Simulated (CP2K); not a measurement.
Runs of CP2K 2026.2 on W. The structure is cubic, space group Im-3m (No. 229). Conventional cell: a = 3.165 Å, b = 3.165 Å, c = 3.165 Å, α = 90.00°, β = 90.00°, γ = 90.00°. W (site symmetry m-3m) has 8 W at 2.74 Å as nearest neighbours. 

| level | potentials or basis | smearing | NGRIDS | potentials | gap on the mesh (eV) | pressure (GPa) |
| --- | --- | --- | --- | --- | --- | --- |
| RPBE | POTENTIAL_UZH W GTH-PBE-q14; TZVP-MOLOPT-PBE-GTH basis | gaussian 0.05 eV | 5 | W GTH-PBE-q14 of POTENTIAL_UZH | none | 6.5 |
| PBE | POTENTIAL_UZH W GTH-PBE-q14; TZVP-MOLOPT-PBE-GTH basis | gaussian 0.1 eV | 5 | W GTH-PBE-q14 of POTENTIAL_UZH | none | (a) |
| LDA | GTH_POTENTIALS W GTH-PADE-q14; TZVP-MOLOPT-PBE-GTH basis | gaussian 0.05 eV | 4 | W GTH-PADE-q14 of GTH_POTENTIALS | none | -68.1 |
| PBE | POTENTIAL_UZH W GTH-PBE-q14; TZVP-MOLOPT-PBE-GTH basis | gaussian 0.012 eV | 4 | W GTH-PBE-q14 of POTENTIAL_UZH | none | 3.9 |

Alike in all rows: task single point; no spin polarisation; cell as given; k mesh 12 × 12 × 12.

Problem. Fill in the values left out.

Solution. (a) 3.6.

Caveats: the basis of atomic orbitals isn't converged, which shifts pressures, moduli and gaps; the potentials were made for another functional, which shifts forces and pressure (some runs); the pressure on the cell as given is tens of GPa (some runs).

A k mesh can miss the band edges, and the runs leave out spin-orbit coupling on W.

A gap of «none» marks a metal or a gap under the smearing width.

Wall-clock times: PBE single point (2 runs), 1.8 to 1.9 min each; LDA single point, 1.9 min; RPBE single point, 1.9 min. They ran on one thread of Arm Neoverse V2. Launch command: `OMP_NUM_THREADS=1 cp2k.psmp -i w_scf.inp -o w_scf.out`. This isn't a like-for-like benchmark. The hosts were shared with other jobs, which can slow a run.
